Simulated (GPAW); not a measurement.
This GPAW 26.7.0 run on TlCl needs a look.

run.py

```python
import json
import numpy as np
from ase import Atoms
from ase.constraints import FixSymmetry
from ase.io import write
from ase.optimize import BFGS
from phonopy import Phonopy
from phonopy.structure.atoms import PhonopyAtoms
from gpaw import GPAW, PW
from gpaw.berryphase import polarization_phase

atoms = Atoms(['Tl', 'Cl'],
              cell=[[0.0, 3.2195507644, 3.2195507644],
                    [3.2195507644, 0.0, 3.2195507644],
                    [3.2195507644, 3.2195507644, 0.0]],
              scaled_positions=[[0.0, 0.0, 0.0],
                                [0.5, 0.5, 0.5]],
              pbc=True)

calc = GPAW(mode=PW(510),
            xc={'name': 'vdW-DF', 'backend': 'libvdwxc'},
            kpts={'size': (4, 4, 4), 'gamma': True},
            occupations={'name': 'gaussian', 'width': 0.01},
            nbands=19,
            convergence={'density': 1e-06, 'eigenstates': 1e-09},
            maxiter=80,
            txt='gpaw.txt')
atoms.calc = calc
atoms.set_constraint(FixSymmetry(atoms))
BFGS(atoms, trajectory='relax.traj', logfile='-').run(fmax=0.005, steps=40)
atoms.set_constraint()
energy = atoms.get_potential_energy()
forces = atoms.get_forces()
calc.write('gs.gpw')
write('result.traj', atoms)
print('Cell:', atoms.cell.cellpar().round(4))
print(atoms.get_scaled_positions().round(5))

n = len(atoms)
unit = PhonopyAtoms(symbols=atoms.get_chemical_symbols(), cell=atoms.cell[:], scaled_positions=atoms.get_scaled_positions())
ph = Phonopy(unit, supercell_matrix=np.eye(3, dtype=int), primitive_matrix=np.eye(3), symprec=1e-4)
ph.generate_displacements(distance=0.01, is_plusminus=True)
forces, phases = [], []
for i, move in enumerate(ph.dataset['first_atoms']):
    b = atoms.copy()
    b.positions[move['number']] += move['displacement']
    c = GPAW(mode=PW(510),
             xc={'name': 'vdW-DF', 'backend': 'libvdwxc'},
             kpts={'size': (4, 4, 4), 'gamma': True},
             occupations={'name': 'gaussian', 'width': 0.01},
             nbands=19,
             convergence={'density': 1e-06, 'eigenstates': 1e-09},
             maxiter=80,
             symmetry='off',
             txt=f'disp-{i:02d}.txt')
    b.calc = c
    f = b.get_forces()
    forces.append(f - f.mean(axis=0))
    c.write('disp.gpw', 'all')
    phases.append(polarization_phase(gpw_wfs='disp.gpw')['phase_c'])
    print(move['number'], np.round(move['displacement'], 4), 'phases', phases[-1].round(5), flush=True)

# each pair of opposite moves, with its images under the space group
ops, cell, spos = ph.symmetry.symmetry_operations, atoms.cell[:].T, atoms.get_scaled_positions()
moves, dipoles = [[] for a in atoms], [[] for a in atoms]
for move, up, down in zip(ph.dataset['first_atoms'][::2], phases[::2], phases[1::2]):
    dphi = (up - down + np.pi) % (2 * np.pi) - np.pi
    dp = dphi @ atoms.cell[:] / (2 * np.pi)  # e A
    for w, t in zip(ops['rotations'], ops['translations']):
        x = w @ spos[move['number']] + t - spos
        b = np.linalg.norm(x - x.round(), axis=1).argmin()
        R = cell @ w @ np.linalg.inv(cell)
        moves[b].append(R @ move['displacement'] * 2)
        dipoles[b].append(R @ dp)
Z = np.array([np.linalg.lstsq(np.array(u), np.array(p), rcond=None)[0].T for u, p in zip(moves, dipoles)])  # Z[a, i, j] = dp_i / du_j
ph.forces = forces
ph.produce_force_constants()
ph.symmetrize_force_constants()
H = ph.force_constants.transpose(0, 2, 1, 3).reshape((3 * n, 3 * n))
rule = Z.sum(axis=0)
print('Sum of the charges:')
print(rule.round(4))
Z -= rule / n
for a in atoms:
    print(a.symbol)
    print(Z[a.index].round(3))
w = np.repeat(atoms.get_masses()**-0.5, 3)
omega2, modes = np.linalg.eigh(H * w * w[:, None])
nu = np.sign(omega2) * abs(omega2)**0.5 * 521.4709  # cm^-1
dipoles = np.einsum('aij,ajm->mi', Z, (modes * w[:, None]).reshape((n, 3, -1)))  # e / amu^0.5
optical = np.argsort(abs(omega2))[3:]
eps_ion = sum(np.outer(dipoles[m], dipoles[m]) / omega2[m] for m in optical) * 4 * np.pi * 14.399645 / atoms.get_volume()
for m in range(3 * n):
    print(f'{nu[m]:9.2f} cm^-1  IR {(dipoles[m]**2).sum():8.4f} e^2/amu')
print('Lattice part of the dielectric tensor:')
print(eps_ion.round(3))
json.dump({'Z': Z.tolist(), 'rule': rule.tolist(), 'nu': nu.tolist(), 'ir': (dipoles**2).sum(1).tolist(), 'eps_ion': eps_ion.tolist()},
          open('born.json', 'w'))
```

Potentials or basis: GPAW PAW data sets (gpaw-data 1.2.1), pw.

The run is started by

```console
$ OMP_NUM_THREADS=1 python run.py
```

gpaw.txt:

```text
__  _  _
 | _ |_)|_||  |
 |__||  | ||/\| - 26.7.0

Input parameters:
  mode=PW(ecut=510.0),
  convergence={'density': 1e-06, 'eigenstates': 1e-09},
  kpts=MonkhorstPack(size=(4, 4, 4), gamma=True),
  maxiter=80,
  nbands=19,
  occupations=Occupations(name='gaussian', width=0.01),
  xc=XC(name='vdW-DF', backend='libvdwxc')
```

On the terminal:

```text
Traceback (most recent call last):
  File "run.py", line 30, in <module>
  File "optimize/optimize.py", line 506, in run
  File "optimize/optimize.py", line 375, in run
  File "optimize/optimize.py", line 322, in irun
  File "optimize/optimize.py", line 38, in get_gradient
  File "ase/atoms.py", line 2015, in get_forces
  File "new/ase_interface.py", line 298, in get_forces
  File "new/ase_interface.py", line 215, in calculate_property
  File "new/ase_interface.py", line 153, in iconverge
  File "new/ase_interface.py", line 258, in create_new_calculation
  File "new/calculation.py", line 158, in from_parameters
  File "new/calculation.py", line 135, in __init__
  File "dft.py", line 994, in create_dft_calculation_components
  File "new/builder.py", line 350, in create_scf_loop
  File "new/builder.py", line 299, in create_occupation_number_calculator
  File "new/smearing.py", line 43, in __init__
  File "occupations.py", line 842, in create_occ_calc
ValueError: Unknown occupation number object name: gaussian
```

Problem. How did it end, and where is the flaw?

Solution. The input was rejected before any iteration. The input holds a flaw that was put in on purpose: smearing name that the code doesn't know (occupations = name gaussian, width 0.01).

Run time: the GPAW run behind this (2 atoms in its input) lasted 0.96 s of wall time on one thread of Intel Xeon Platinum 8581C (Emerald Rapids). The host was shared, so the time is rough.
